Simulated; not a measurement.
# Pd: the effect of functional

The system is Pd.

```
CELL_PARAMETERS angstrom
-1.56173 1.56173 1.56173
1.56173 -1.56173 1.56173
1.56173 1.56173 -1.56173
ATOMIC_POSITIONS crystal
Pd 0.00000 0.00000 0.00000
```

This isn't the form of Pd at room conditions, which is fcc.

The cell isn't the ideal one: volume scaled by 0.98.

Alike in all runs:

* Program: an electronic-structure code
* Task: single point
* Potentials or basis: all-electron LAPW, scalar-relativistic
* Cutoff: 277 eV (chosen from the basis error)
* Basis error allowed: 0.001 eV/atom
* k mesh: 12 × 12 × 12
* Occupations: fermi-dirac, width 0.05 eV
* Spin: no spin polarisation

One run gave: pressure -12.4 GPa. Which functional did it use?
A. r2SCAN
B. PBEsol
C. LDA

C.

```csv
functional,pressure (GPa)
LDA,-12.4
PBEsol,-7.0
r2SCAN,-2.4
```

Wall time of the runs: PBEsol single point, 6.5 s; LDA single point, 7.5 s; r2SCAN single point, 8.1 s. They ran on one thread of AMD EPYC 7R43 (Zen 3). Each time covers all that its run computed. The hosts were shared with other jobs. The program was a development build.
